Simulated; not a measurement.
# SnPt₃

Level of theory: DFT, PBE, scalar-relativistic, no spin polarisation; plane waves to 420 eV with PAW datasets, 8×8×8 k-mesh, Gaussian smearing of 0.05 eV; PAW files: the program's generated set soft_2.

```
CELL_PARAMETERS angstrom
4.06092 0.00000 0.00000
0.00000 4.06092 0.00000
0.00000 0.00000 4.06092
ATOMIC_POSITIONS crystal
Sn 0.00000 0.00000 0.00000
Pt 0.00000 0.50000 0.50000
Pt 0.50000 0.00000 0.50000
Pt 0.50000 0.50000 0.00000
```

The chain of runs began from a cell as deposited in COD, expanded in volume.

The cell is relaxed to zero pressure at this level.

The cell has space group Pm-3m (read at 0.01 Å). In it the stress is -0.05, -0.05, -0.05, 0.00, 0.00, 0.00 GPa and the largest force component 0.000 eV/Å. Each change below starts from this cell, without further relaxation. Stress is in GPa, positive in compression, in the order xx, yy, zz, yz, xz, xy; energies are counted from the cell above and are free energies with the smearing's entropy, which match forces and stress in a metal.

Q: What happens when atom 4 (Pt) is moved by 0.05 Å along x?

A: The energy changes by 8.5 meV per cell, and the force on it along the shift is -0.339 eV/Å (−F/u = 6.78 eV/Å²). Stress: 0.10, 0.01, 0.10, 0.00, 0.00, 0.00.
```tsv
atom	Fx (eV/Å)	Fy	Fz
Sn1	0.164	0.000	0.000
Pt2	0.263	0.000	0.000
Pt3	-0.089	0.000	0.000
Pt4	-0.339	0.000	0.000
```
In a harmonic crystal the energy would rise by −½F·u = ½ × 6.78 × 0.05² eV = 8.5 meV, which matches.

Q: What happens when atom 2 (Pt) is moved by 0.12 Å along x?

A: The energy changes by 65.0 meV per cell, and the force on it along the shift is -1.092 eV/Å (−F/u = 9.10 eV/Å²). Stress: 0.98, 0.61, 0.61, 0.00, 0.00, 0.00.
```
atom  Fx (eV/Å)     Fy     Fz
 Sn1     -0.186  0.000  0.000
 Pt2     -1.092  0.000  0.000
 Pt3      0.639  0.000  0.000
 Pt4      0.639  0.000  0.000
```
In a harmonic crystal the energy would rise by −½F·u = ½ × 9.10 × 0.12² eV = 65.5 meV, which matches.

Q: A single strain component, atoms carried along, gave the stress -0.01, -0.06, -0.01, 0.00, 0.64, 0.00. Which component, and about how large?

A: An engineering strain of -1 % in xz; the energy changes by 1.3 meV per cell.

Q: What stress follows from an engineering strain of 1 % in xx, atoms carried along?

A: -2.69, -1.58, -1.58, 0.00, 0.00, 0.00 GPa; the energy changes by 5.8 meV per cell.
The change of the stress over the strain gives a clamped-atom stiffness of about 264 GPa for this component, a secant value that lies under the elastic constant in tension and over it in compression, by several per cent for each per cent of strain.
In a harmonic crystal the energy would rise by V(½Cε² − σ₀ε), with σ₀ the stress of the unstrained cell, = 5.7 meV, which matches.

Q: All atoms and the cell are disturbed at random:
```xyz
4
Lattice="4.0404 -0.0307 -0.0256 -0.0307 4.1388 0.0037 -0.0256 0.0037 4.0832" Properties=species:S:1:pos:R:3 pbc="T T T"
Sn   -0.0223    0.0192   -0.0144
Pt   -0.0446    2.0569    2.0823
Pt    2.0161   -0.0194    1.9949
Pt    2.0350    2.0551   -0.0014
```
Give the energy change, the stress and the forces.

A: 45.3 meV per cell; stress -2.20, -4.61, -3.00, -0.16, 0.74, 0.84 GPa.
```tsv
atom	Fx (eV/Å)	Fy	Fz
Sn1	0.224	-0.093	0.060
Pt2	0.359	0.119	-0.161
Pt3	-0.256	-0.066	0.111
Pt4	-0.328	0.040	-0.011
```

Q: All atoms and the cell are disturbed at random:
```xyz
4
Lattice="4.0514 0.0419 -0.0060 0.0419 4.0495 -0.0461 -0.0060 -0.0461 4.0451" Properties=species:S:1:pos:R:3 pbc="T T T"
Sn    0.0555    0.0349   -0.0906
Pt    0.0076    1.9842    1.9663
Pt    1.9446   -0.0423    2.2029
Pt    2.0795    2.0685   -0.0857
```
Give the energy change, the stress and the forces.

A: 338.6 meV per cell; stress 5.22, 6.65, 6.65, 0.37, -1.51, -1.40 GPa.
| atom | Fx (eV/Å) | Fy | Fz |
| --- | --- | --- | --- |
| Sn1 | -0.736 | -0.053 | 1.341 |
| Pt2 | -0.190 | -0.017 | -0.695 |
| Pt3 | 0.862 | 0.213 | -2.183 |
| Pt4 | 0.065 | -0.143 | 1.537 |

Spin–orbit coupling, which matters for such heavy elements, is left out. The relaxed cell is 5 % larger in volume than the cell of this structure in the Crystallography Open Database (16.00 Å³/atom, 1981).

Run times: 7 timed runs behind this (PBE single point; inputs of 4 atoms) took 1.2 to 7.1 s of wall time each (median 4.3 s), on 4 threads of AMD EPYC 9R45 (Zen 5). Launch command: `dft run input.yaml --threads 4 --pin off --max-ram 7168MiB --backend cpu --events-out ev --progress --plain --runs-dir out`. The hosts were shared with other jobs. The program was a development build.
